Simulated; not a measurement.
A run of the program:

input.yaml

```yaml
crystal:
  lattice:
    - [0.0, 2.7342916492, 2.7342916492]
    - [2.7342916492, 0.0, 2.7342916492]
    - [2.7342916492, 2.7342916492, 0.0]
  atoms:
    - { symbol: Se, position: [0.5, 0.5, 0.5] }
    - { symbol: Mn, position: [0.0, 0.0, 0.0], spin: 4.0 }
hamiltonian:
  xc: lda
  pseudopotentials: { kind: paw }
magnetization:
  spin_polarized: true
kpoints:
  mp_grid: { grid: [8, 8, 8] }
scf:
  occupations: { method: fermi_dirac, width: 0.05 }
output:
  forces: true
  stress: true
  write_density: true
  write_potential: true
  elf: true
  volumetric_format: npy
relax:
  f_tol: 0.01
  max_steps: 40
  cell: { stress_tol: 0.05 }
```

Potentials or basis: built-in PAW.

Run with:

```bash
$ dft run input.yaml --threads 2 --pin off --max-ram 5632MiB --backend cpu --events-out ev --progress --plain --runs-dir out
```

Hardware: 2 threads of Arm Neoverse V1 (shared host).

Question: Estimate the wall time of this run.

Answer: It took 13 s on 2 threads of Arm Neoverse V1, on a shared host, peak memory 0.36 GiB. Counts: scf iterations 63, plane waves 645, k points 29, bands 22, ion steps 7.
